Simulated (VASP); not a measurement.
SnAs:

```
CELL_PARAMETERS angstrom
0.00000 2.84050 2.84050
2.84050 0.00000 2.84050
2.84050 2.84050 0.00000
ATOMIC_POSITIONS crystal
Sn 0.00000 0.00000 0.00000
As 0.50000 0.50000 0.50000
```

```yaml
Program: VASP 6.6.1
Task: relaxation of cell and atoms
Functional: PBE
Potentials_or_basis: VASP PAW PBE potentials, release 64 (Sn_d, As)
Cutoff: 600 eV
k_mesh: 12 × 12 × 12
Occupations: gaussian, width 0.1 eV
Spin: no spin polarisation
```

At the start: pressure 4.9 GPa; volume 22.92 Å³/atom.

How do energy, volume and symmetry change on relaxing?

Over 6 steps the energy falls by 21.8 meV/atom and the volume is 24.46 Å³/atom (+6.7 %); space group Fm-3m (No. 225, to 0.05 Å).

The path:
| step | energy change (eV) | largest force (eV/Å) | pressure (GPa) | volume (Å³) |
| --- | --- | --- | --- | --- |
| 1 | 0.0000 | 0.0000 | 4.86 | 45.84 |
| 2 | -0.0330 | 0.0000 | -1.94 | 50.60 |
| 3 | -0.0437 | 0.0000 | 0.04 | 48.91 |
| 4 | -0.0436 | 0.0000 | -0.10 | 48.98 |
| 5 | -0.0436 | 0.0000 | 0.13 | 48.87 |
| 6 | -0.0437 | 0.0000 | -0.03 | 48.92 |

Final structure:
```xyz
2
Lattice="0.0000 2.9028 2.9028 2.9028 0.0000 2.9028 2.9028 2.9028 0.0000" Properties=species:S:1:pos:R:3 pbc="T T T"
Sn    2.9028    2.9028    0.0000
As    2.9028    2.9028    2.9028
```

The PBE cell relaxation behind this (2 atoms in its input) needed 2.8 min (wall time) on one MPI rank of Intel Xeon Platinum 8488C (Sapphire Rapids). Launch command: `mpirun -np 1 vasp_std > vasp.out`. The host was shared with other jobs, which can slow a run.
